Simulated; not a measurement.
**Pressure coefficients of CdS**

Space group F-43m (No. 216). a = 5.820 Å, b = 5.820 Å, c = 5.820 Å, α = 90.00°, β = 90.00°, γ = 90.00°
| atom | site | symmetry | x | y | z |
| --- | --- | --- | --- | --- | --- |
| Cd | 4a | -43m | 0.0000 | 0.0000 | 0.0000 |
| S | 4c | -43m | 0.2500 | 0.2500 | 0.2500 |

The runs use the primitive cell with vectors (0.000, 2.910, 2.910), (2.910, 0.000, 2.910), (2.910, 2.910, 0.000) Å, to which the k mesh refers.

The cell is COD entry 1011260, as deposited and not checked against the literature; nothing was relaxed. It is an old determination, and later ones may differ.

All numbers below come from an electronic-structure code, DFT, PBE, all-electron LAPW, scalar-relativistic.

Settings: a Γ-centred 9×9×9 k mesh, Fermi–Dirac smearing of 0.03 eV, basis error target 0.5 meV/atom, no spin polarisation.

The cell is scaled evenly with fractional coordinates held. Semilocal gaps are too small, but their slopes carry over better.

| V/V(cell) | P (GPa) | gap on the k mesh (eV) |
| --- | --- | --- |
| 0.9800 | 4.77 | 1.203 |
| 1.0000 | 3.33 | 1.160 |
| 1.0200 | 2.04 | 1.117 |
| 1.0600 | -0.17 | 1.033 |

(1) From the rows at 0.9800 and 1.0200, what is the bulk modulus at the cell's volume?

(2) What are the gap's volume deformation potential and pressure coefficient?

(3) Predict the row at V/V(cell) = 0.9405. How far is a linear estimate of P off?

## Answers

(1) B = −ΔP/Δln V = −[(2.04) − (4.77)]/0.04001 = 68.2 GPa. This is the modulus at 3.33 GPa, not at zero pressure.

(2) dEg/dln V = (1.117 − 1.203)/0.04001 = -2.15 eV, and dEg/dP = −(dEg/dln V)/B = 32 meV/GPa: pressure widens the gap.

(3) P = 8.11 GPa, gap 1.287 eV. The linear estimate P(cell) − B ln(V/V(cell)) = 7.51 GPa misses by 0.60 GPa, since the modulus grows under compression.

Cost: 5 timed runs behind this (inputs of 2 atoms) needed 13 to 21 s of wall time each (median 13 s), on one thread of Arm Neoverse V2. Launch command: `dft run input.yaml --threads 1 --pin off --max-ram 2048MiB --backend cpu --events-out ev --progress --plain --runs-dir out`. The hosts were shared, and the program was a development build.
